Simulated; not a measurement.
Calculated with an electronic-structure code: LaZn, vacancy hop by nudged elastic band

input.yaml:

```yaml
crystal:
  lattice:
    - [7.57971, 0.0, 0.0]
    - [0.0, 7.57971, 0.0]
    - [0.0, 0.0, 7.57971]
  atoms:
    - { symbol: La, position: [0.00093872, -0.00157376, -2.793e-05] }
    - { symbol: Zn, position: [0.2500137, 0.25330258, 0.24448799] }
    - { symbol: La, position: [-0.00203848, -0.00227661, 0.50707243] }
    - { symbol: Zn, position: [0.25176138, 0.2519894, 0.75373553] }
    - { symbol: La, position: [0.00037909, 0.49968897, -0.00208762] }
    - { symbol: Zn, position: [0.25004981, 0.74949765, 0.25300102] }
    - { symbol: La, position: [-0.00110532, 0.49727832, 0.50311972] }
    - { symbol: Zn, position: [0.24955437, 0.75105783, 0.74898437] }
    - { symbol: La, position: [0.49947527, -0.00099355, -0.00672209] }
    - { symbol: Zn, position: [0.74314586, 0.25058874, 0.25113511] }
    - { symbol: La, position: [0.49410928, -0.00055892, 0.49920065] }
    - { symbol: La, position: [0.50042526, 0.50119786, -0.00254575] }
    - { symbol: Zn, position: [0.74980877, 0.75235006, 0.24956025] }
    - { symbol: La, position: [0.49876251, 0.50326101, 0.49860128] }
    - { symbol: Zn, position: [0.75038677, 0.7488423, 0.7505474] }
kpoints:
  mp_grid: { grid: [2, 2, 2] }
magnetization:
  spin_polarized: false
scf:
  occupations: { method: fermi_dirac, width: 0.05 }
hamiltonian:
  pseudopotentials: { kind: paw }
  xc: pbe
basis:
  ecutwfc: 420
neb:
  images: 3
  relax_end_points: true
  climbing: true
  f_tol: 0.1
  max_iterations: 40
  order_check: false
  final_atoms:
    - { symbol: La, position: [0.00093872, -0.00157376, -2.793e-05] }
    - { symbol: Zn, position: [0.2500137, 0.25330258, 0.24448799] }
    - { symbol: La, position: [-0.00203848, -0.00227661, 0.50707243] }
    - { symbol: Zn, position: [0.25176138, 0.2519894, 0.75373553] }
    - { symbol: La, position: [0.00037909, 0.49968897, -0.00208762] }
    - { symbol: Zn, position: [0.25004981, 0.74949765, 0.25300102] }
    - { symbol: La, position: [-0.00110532, 0.49727832, 0.50311972] }
    - { symbol: Zn, position: [0.24955437, 0.75105783, 0.74898437] }
    - { symbol: La, position: [0.49947527, -0.00099355, -0.00672209] }
    - { symbol: Zn, position: [0.751592, 0.24677356, 0.74856431] }
    - { symbol: La, position: [0.49410928, -0.00055892, 0.49920065] }
    - { symbol: La, position: [0.50042526, 0.50119786, -0.00254575] }
    - { symbol: Zn, position: [0.74980877, 0.75235006, 0.24956025] }
    - { symbol: La, position: [0.49876251, 0.50326101, 0.49860128] }
    - { symbol: Zn, position: [0.75038677, 0.7488423, 0.7505474] }
```

The command:

```bash
dft run input.yaml --threads 4 --pin off --max-ram 8192MiB --backend cpu --events-out ev --progress --plain --runs-dir out
```

Origin of the cell: a database entry, scaled a little.

The cell is 2×2×2 cells of LaZn with one Zn taken out; atom 10 (Zn) hops into the empty site, 3.77 Å away before the end points are relaxed. All atoms were shaken by about 0.02 Å first.

Output (shortened):

```
Warning: neb: disabling space-group detection — the band's intermediate images generally break the endpoint symmetry, so no spatial operation reduces the k-mesh or symmetrises the density, ex […]
Pseudopotentials: kind: paw
Pseudopotential: La, paw, valence charge 11, recommended cutoff 420 eV (normal), La.paw
Pseudopotential: Zn, paw, valence charge 12, recommended cutoff 420 eV (normal), Zn.paw
Functional definition: PBE
  exchange = pbe_x(kappa = kappa, mu = beta*pi^2/3)
  correlation = pbe_c(beta = beta)
parallel-image band execution: 3 concurrent image workers
NEB image 0
Crystal: 15 atoms, lattice volume = 435.470 Å³
Basis set: ecut = 420 eV, 8409 PW (Γ), exchange–correlation on 108×108×108 points (8 copies of the dense FFT grid, shifted against one another)
Bands: 104, of which v1, the nominal top of the filled ones, is band 86 counted from 1 (85 counted from 0)
[… 6 lines left out …]
Initial density: superposition of atomic densities (neutral atoms: chi_scale 0, normalization atom), corrected by the library's trained network
Functional: x = pbe(κ = 0.804, μ = 0.219515), c = pbe(β = 0.066725)
SCF iter   1: F=—  HF=-73238.311407 eV  Δρ=2.50e-3  dr2=7.66e-2
SCF iter   2: F=—  HF=-73238.301863 eV  Δρ=1.42e-3  dr2=1.85e-2
SCF iter   3: F=—  HF=-73238.300505 eV  Δρ=8.83e-4  dr2=4.84e-3
[… 3 lines left out …]
SCF iter   7: F=—  HF=-73238.299843 eV  Δρ=1.19e-5  dr2=1.72e-6
SCF iter   8: F=—  HF=-73238.299843 eV  Δρ=3.69e-6  dr2=2.32e-7
SCF iter   9: F=-73238.299843 eV  HF=-73238.299843 eV  Δρ=1.34e-6  dr2=9.20e-9
NEB iter   1: max|band force component| = 1.225e0 eV/Å  barrier→ = 2.4581 eV  barrier← = 2.4581 eV  Δτ_max = 0.2000 Å  (54 SCF iters)
NEB iter   2: max|band force component| = 3.619e-1 eV/Å  barrier→ = 1.6341 eV  barrier← = 1.6341 eV  CI = image 2  Δτ_max = 0.1389 Å  (35 SCF iters)
NEB iter   3: max|band force component| = 2.431e-1 eV/Å  barrier→ = 1.4917 eV  barrier← = 1.4917 eV  CI = image 2  Δτ_max = 0.0992 Å  (30 SCF iters)
NEB iter   4: max|band force component| = 6.253e-2 eV/Å  barrier→ = 1.4590 eV  barrier← = 1.4590 eV  CI = image 2  Δτ_max = 0.0149 Å  (30 SCF iters)
NEB iter   5: max|band force component| = 6.997e-2 eV/Å  barrier→ = 1.4561 eV  barrier← = 1.4561 eV  CI = image 2  Δτ_max = 0.0000 Å  (8 SCF iters)
--- NEB band (5 images, 5 band iterations, 157 SCF iterations, 41 more in tests of the images' electronic states and relaxations of end points) ---
  forward barrier  = 1.456083 eV
  backward barrier = 1.456080 eV
  lagrangian_above_aufbau_ev (what the smearing adds, to first order; not taken off the barriers): saddle image -0.037883 eV, end points -0.088918 and -0.088968 eV
  climbing image's point = of an order that was not read
  energies are F+E_penalty+E_count in eV, relative to image 0
  image     s (Å)  Δ vs image 0  max|band force component| (eV/Å)
      0    0.0000      0.000000                                 —
      1    1.0191      0.605936                          6.997e-2
  *   2    2.0376      1.456083                          6.888e-3
      3    3.0559      0.606032                          6.963e-2
      4    4.0749      0.000003                                 —
```

The converged band:

```tsv
image	path over all atoms (Å)	ΔF (eV)	Zn x	y	z (Å)
0	0.00	0.000	5.68	1.90	1.90
1	1.02	0.606	5.68	1.90	2.76
2	2.04	1.456	5.68	1.90	3.79
3	3.06	0.606	5.68	1.89	4.82
4	4.07	0.000	5.68	1.89	5.68
```

Relaxed start, forces in eV/Å:

```xyz
15
Lattice="7.580 0.000 0.000 0.000 7.580 0.000 0.000 0.000 7.580" Properties=species:S:1:pos:R:3:forces:R:3 pbc="T T T" image=0
La    0.010   -0.015    0.015   -0.003    0.001    0.001
Zn    1.890    1.898    1.891   -0.001   -0.001    0.003
La    0.009   -0.012    3.773    0.000   -0.002   -0.001
Zn    1.887    1.897    5.685    0.002    0.000    0.001
La    0.008    3.808    0.014   -0.001    0.000    0.002
Zn    1.887    5.686    1.896   -0.001    0.000   -0.001
La    0.008    3.806    3.773    0.002    0.001   -0.001
Zn    1.885    5.686    5.682    0.002    0.001    0.000
La    3.766   -0.016    0.015    0.003    0.002    0.000
Zn    5.676    1.896    1.895    0.000   -0.001   -0.003
La    3.766   -0.014    3.773    0.000    0.001    0.001
La    3.766    3.810    0.015    0.003   -0.002   -0.001
Zn    5.678    5.688    1.897    0.000   -0.001   -0.004
La    3.768    3.807    3.773   -0.003    0.000    0.001
Zn    5.679    5.686    5.682   -0.002    0.001    0.002
```

Highest image (2), forces in eV/Å:

```xyz
15
Lattice="7.580 0.000 0.000 0.000 7.580 0.000 0.000 0.000 7.580" Properties=species:S:1:pos:R:3:forces:R:3 pbc="T T T" image=2
La   -0.061    0.056   -0.002    0.003   -0.003    0.000
Zn    1.890    1.896    1.916    0.000    0.000    0.007
La    0.205   -0.209    3.788    0.002   -0.001    0.000
Zn    1.890    1.896    5.660    0.000    0.000   -0.007
La   -0.061    3.735   -0.002    0.003    0.003    0.000
Zn    1.890    5.686    1.544    0.000    0.000   -0.002
La    0.205    4.001    3.788    0.002    0.001    0.000
Zn    1.890    5.686    6.032    0.000    0.000    0.002
La    3.840    0.056   -0.002   -0.003   -0.003    0.000
Zn    5.680    1.896    3.788    0.000    0.000    0.000
La    3.574   -0.210    3.788   -0.002   -0.001    0.000
La    3.840    3.735   -0.002   -0.003    0.003    0.000
Zn    5.680    5.686    1.916    0.000    0.000    0.006
La    3.574    4.001    3.788   -0.002    0.001    0.000
Zn    5.680    5.686    5.660    0.000    0.000   -0.006
```

Relaxed end, forces in eV/Å:

```xyz
15
Lattice="7.580 0.000 0.000 0.000 7.580 0.000 0.000 0.000 7.580" Properties=species:S:1:pos:R:3:forces:R:3 pbc="T T T" image=4
La    0.013   -0.017   -0.018   -0.001    0.000    0.002
Zn    1.892    1.895    1.892    0.000    0.000   -0.001
La    0.013   -0.015    3.804    0.003   -0.002   -0.003
Zn    1.892    1.896    5.685   -0.001   -0.001   -0.003
La    0.013    3.807   -0.019   -0.001    0.000    0.002
Zn    1.892    5.683    1.895    0.000    0.001   -0.002
La    0.012    3.804    3.803    0.003    0.002    0.000
Zn    1.892    5.685    5.681    0.000   -0.001   -0.002
La    3.770   -0.017   -0.019    0.002    0.000    0.003
Zn    5.682    1.894    5.681   -0.001    0.002    0.005
La    3.771   -0.014    3.803   -0.002   -0.002   -0.001
La    3.771    3.806   -0.018    0.002    0.001    0.000
Zn    5.682    5.685    1.895    0.000    0.000   -0.004
La    3.772    3.805    3.804   -0.002    0.002   -0.001
Zn    5.682    5.686    5.680   -0.001   -0.002    0.003
```

Barrier of this path: 1.46 eV forwards, 1.46 eV backwards, after 5 band iterations.

Caveats: no spin-orbit coupling, though heavy elements are present; the k mesh is coarse if the cell is a metal; a small cell with a neutral vacancy and no spin, whose shape can make like sites unlike; the cell is held at a rescaled volume, and strain moves barriers; the hop was drawn among near neighbours and need not be the easiest path; few images and a loose tolerance, and neither the top nor the ends were tested for their order.

It ran for 110 s on 4 threads of AMD EPYC 9R14 (Zen 4), with other jobs on the host, peak memory 2.3 GiB, from the program's own first density.
